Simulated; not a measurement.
A relaxation computed with an electronic-structure code, from input to last step.

```yaml
crystal:
  lattice:
    - [7.0511160001, 0.0, 0.0]
    - [0.0, 4.0733232113, 0.0]
    - [-0.001069235, 0.0, 5.1445140535]
  atoms:
    - { symbol: Te, position: [0.666318915, 0.0, 0.2890946101] }
    - { symbol: Te, position: [0.333681085, 0.0, 0.7109053899] }
    - { symbol: Te, position: [0.166318915, 0.5, 0.2890946101] }
    - { symbol: Te, position: [0.833681085, 0.5, 0.7109053899] }
    - { symbol: Au, position: [0.0, 0.0, 0.0] }
    - { symbol: Au, position: [0.5, 0.5, 0.0] }
basis:
  ecutwfc: 420
kpoints:
  mp_grid: { grid: [6, 8, 8] }
hamiltonian:
  xc: pbesol
scf:
  occupations: { method: gaussian, width: 0.1 }
output:
  forces: true
  stress: true
  eigenvalues: true
relax:
  adjacent_minimum: "off"
  f_tol: 0.008
  max_steps: 40
  cell: { stress_tol: 0.015, fix: [a, b, gamma] }
```

```bash
dft run input.yaml --threads 1 --pin off --max-ram 2560MiB --backend cpu --events-out ev --progress --plain --runs-dir out
```

Method: DFT PBEsol, scalar-relativistic, plane waves, PAW.

Of 7 frames 6 are shown, positions in Å and forces in eV/Å; the SCF threshold varies from step to step. Steps run on the plane waves of an earlier cell, with a Pulay correction in the pressure. The basis is chosen afresh for the last frame, the zero of the energies, and at times for earlier ones too; energy and pressure can step there, also at an unchanged geometry. Where two frames share a geometry here, they differ by under 2 meV/atom and 0.3 GPa.

```xyz
6
Lattice="7.0511 0.0000 0.0000 0.0000 4.0733 0.0000 -0.0011 0.0000 5.1445" Properties=species:S:1:pos:R:3:forces:R:3 pbc="T T T" step=1 free_energy_over_end_meV_per_atom=2.49 pressure_GPa=2.89
Te    4.6980    0.0000    1.4873   -0.0041    0.0000    0.1344
Te    2.3521    0.0000    3.6573    0.0041    0.0000   -0.1344
Te    1.1724    2.0367    1.4873   -0.0041    0.0000    0.1344
Te    5.8776    2.0367    3.6573    0.0041    0.0000   -0.1344
Au    0.0000    0.0000    0.0000    0.0000    0.0000    0.0000
Au    3.5256    2.0367    0.0000    0.0000    0.0000    0.0000
6
Lattice="7.0511 0.0000 0.0156 0.0000 4.0733 0.0000 0.0103 0.0000 5.2895" Properties=species:S:1:pos:R:3:forces:R:3 pbc="T T T" step=2 free_energy_over_end_meV_per_atom=2.66 pressure_GPa=0.06
Te    4.6968    0.0000    1.5636    0.0008    0.0000   -0.1650
Te    2.3647    0.0000    3.7415   -0.0008    0.0000    0.1650
Te    1.1712    2.0367    1.5558    0.0008    0.0000   -0.1650
Te    5.8902    2.0367    3.7494   -0.0008    0.0000    0.1650
Au    0.0000    0.0000    0.0000    0.0000    0.0000    0.0000
Au    3.5255    2.0367    0.0078    0.0000    0.0000    0.0000
6
Lattice="7.0511 0.0000 0.0072 0.0000 4.0733 0.0000 0.0042 0.0000 5.2271" Properties=species:S:1:pos:R:3:forces:R:3 pbc="T T T" step=3 free_energy_over_end_meV_per_atom=0.11 pressure_GPa=1.31
Te    4.6971    0.0000    1.5239   -0.0035    0.0000    0.0055
Te    2.3582    0.0000    3.7104    0.0035    0.0000   -0.0055
Te    1.1716    2.0367    1.5203   -0.0035    0.0000    0.0055
Te    5.8837    2.0367    3.7141    0.0035    0.0000   -0.0055
Au    0.0000    0.0000    0.0000    0.0000    0.0000    0.0000
Au    3.5256    2.0367    0.0036    0.0000    0.0000    0.0000
6
Lattice="7.0511 0.0000 0.0079 0.0000 4.0733 0.0000 0.0047 0.0000 5.2193" Properties=species:S:1:pos:R:3:forces:R:3 pbc="T T T" step=4 free_energy_over_end_meV_per_atom=0.10 pressure_GPa=1.41
Te    4.6966    0.0000    1.5239   -0.0025    0.0000   -0.0075
Te    2.3592    0.0000    3.7032    0.0025    0.0000    0.0075
Te    1.1711    2.0367    1.5200   -0.0025    0.0000   -0.0075
Te    5.8847    2.0367    3.7071    0.0025    0.0000    0.0075
Au    0.0000    0.0000    0.0000    0.0000    0.0000    0.0000
Au    3.5256    2.0367    0.0039    0.0000    0.0000    0.0000
6
Lattice="7.0511 0.0000 0.0091 0.0000 4.0733 0.0000 0.0056 0.0000 5.2220" Properties=species:S:1:pos:R:3:forces:R:3 pbc="T T T" step=5 free_energy_over_end_meV_per_atom=0.10 pressure_GPa=1.38
Te    4.6929    0.0000    1.5243    0.0027    0.0000    0.0018
Te    2.3638    0.0000    3.7068   -0.0027    0.0000   -0.0018
Te    1.1673    2.0367    1.5198    0.0027    0.0000    0.0018
Te    5.8894    2.0367    3.7113   -0.0027    0.0000   -0.0018
Au    0.0000    0.0000    0.0000    0.0000    0.0000    0.0000
Au    3.5256    2.0367    0.0046    0.0000    0.0000    0.0000
6
Lattice="7.0511 0.0000 0.0073 0.0000 4.0733 0.0000 0.0043 0.0000 5.2219" Properties=species:S:1:pos:R:3:forces:R:3 pbc="T T T" step=7 free_energy_over_end_meV_per_atom=0.00 pressure_GPa=1.38
Te    4.6945    0.0000    1.5233    0.0000    0.0000    0.0000
Te    2.3609    0.0000    3.7059    0.0000    0.0000    0.0000
Te    1.1690    2.0367    1.5197    0.0000    0.0000    0.0000
Te    5.8864    2.0367    3.7096    0.0000    0.0000    0.0000
Au    0.0000    0.0000    0.0000    0.0000    0.0000    0.0000
Au    3.5256    2.0367    0.0037    0.0000    0.0000    0.0000
```

It took 8.6 min on 1 thread of Arm Neoverse V1, on a shared host, peak memory 0.98 GiB.

Spin–orbit coupling is left out, which can shift energies with elements as heavy as these.